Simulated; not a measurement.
# CsI: the band gap up the ladder of functionals

One table from this session's results is given with a row withheld; the runs are named, their logs left out.

Program: an electronic-structure code. PAW datasets, plane waves. The values are computed, spin-unpolarised, and not measurements.

## The system as given

The cell was relaxed beforehand with r2SCAN.

It is cubic, Fm-3m (No. 225); a = 7.786 Å in the conventional setting, 58.99 Å³ an atom. Around Cs lie 6 I at 3.89 Å; around I lie 6 Cs at 3.89 Å.

Coordinates:

Space group Fm-3m (No. 225). a = 7.786 Å, b = 7.786 Å, c = 7.786 Å, α = 90.00°, β = 90.00°, γ = 90.00°
```json
{"atom": "Cs", "site": "4a", "symmetry": "m-3m", "x": "0.0000", "y": "0.0000", "z": "0.0000"}
{"atom": "I", "site": "4b", "symmetry": "m-3m", "x": "0.5000", "y": "0.0000", "z": "0.0000"}
```

The first run:

File input.yaml:

```yaml
crystal:
  lattice:
    - [0.0, 3.892760349, 3.892760349]
    - [3.892760349, 0.0, 3.892760349]
    - [3.892760349, 3.892760349, 0.0]
  atoms:
    - { symbol: Cs, position: [0.0, 0.0, 0.0] }
    - { symbol: I, position: [0.5, 0.5, 0.5] }
kpoints:
  mp_grid: { grid: [6, 6, 6] }
  band_path:
    path:
      - [[0.0, 0.0, 0.0], [0.5, 8.180846584584e-36, 0.5], [0.625, 0.25, 0.625]]
      - [[0.375, 0.375, 0.75], [0.0, 0.0, 0.0], [0.5, 0.5, 0.5], [0.5, 0.25, 0.75], [0.5, 8.180846584584e-36, 0.5]]
    npoints: 10
hamiltonian:
  xc: pbe
scf:
  occupations: { method: fermi_dirac, width: 0.02 }
  n_extra_bands: 4
output:
  forces: true
  stress: true
  eigenvalues: true
```

Run with:

```console
dft run input.yaml --threads 2 --pin off --max-ram 2211MiB --backend cpu --events-out ev --progress --plain --runs-dir out
```

Among the steps run: PBE band path; r2SCAN; HSE06; PBE+SOC; Single point with PBE0; LDA; One-shot GW from PBE; G0W0 on PBE; DDH-PBE0 at the same geometry; HSE06+SOC at the same geometry; Hartree-Fock; r2SCAN0 at the same geometry.

One of the session's tables, all rows but one given; the rest of the session is left out.

| level | gap (eV) |
| --- | --- |
| PBE | 3.93 |
| r2SCAN | 4.48 |
| HSE06 | 4.89 |
| PBE+SOC | ? |
| PBE0 | 5.59 |
| LDA | 3.56 |
| G0W0@PBE (352 empty bands) | 6.01 |
| G0W0@PBE (874 empty bands) | 6.09 |
| DDH-PBE0 | 6.37 |
| HSE06+SOC | 4.55 |
| Hartree-Fock | 10.56 |
| r2SCAN0 | 5.85 |

Q: Estimate the row for PBE+SOC from the others.

As computed: gap (eV): 3.61. In the column «gap (eV)» it lies between LDA (3.56) and PBE (3.93).

Meshes: PBE 6×6×6, r2SCAN 6×6×6, HSE06 4×4×4, PBE+SOC 6×6×6, PBE0 4×4×4, LDA 6×6×6, DDH-PBE0 4×4×4, HSE06+SOC 4×4×4, Hartree-Fock 4×4×4, r2SCAN0 4×4×4

LDA gives the least gap, 3.56 eV, and Hartree-Fock the largest, 10.56 eV. PBE reaches 65 % of the G0W0@PBE value, and r2SCAN 74 %. PBE0 lies 0.70 eV above HSE06, which differs from it by screening the long-range exchange. Hartree-Fock lies above G0W0@PBE by 4.5 eV. G0W0 values are finite-basis, finite-mesh values.

To keep in mind: Warnings in the runs' records: stress exchange threshold loose, stress scf threshold loose.

Run times: 12 timed runs behind this (inputs of 2 atoms) took 1.5 s to 16 min of wall time each (median 60 s), on 2 threads of Arm Neoverse V1. Of these: LDA single point, 1.5 s; PBE band structure, 2.5 s; r2SCAN single point, 4.5 s; HSE06 single point, 55 s; PBE0 single point, 57 s; r2SCAN0 single point, 82 s. The times give a sense of scale, and aren't a controlled comparison. The hosts were shared with other jobs. The program was a development build.
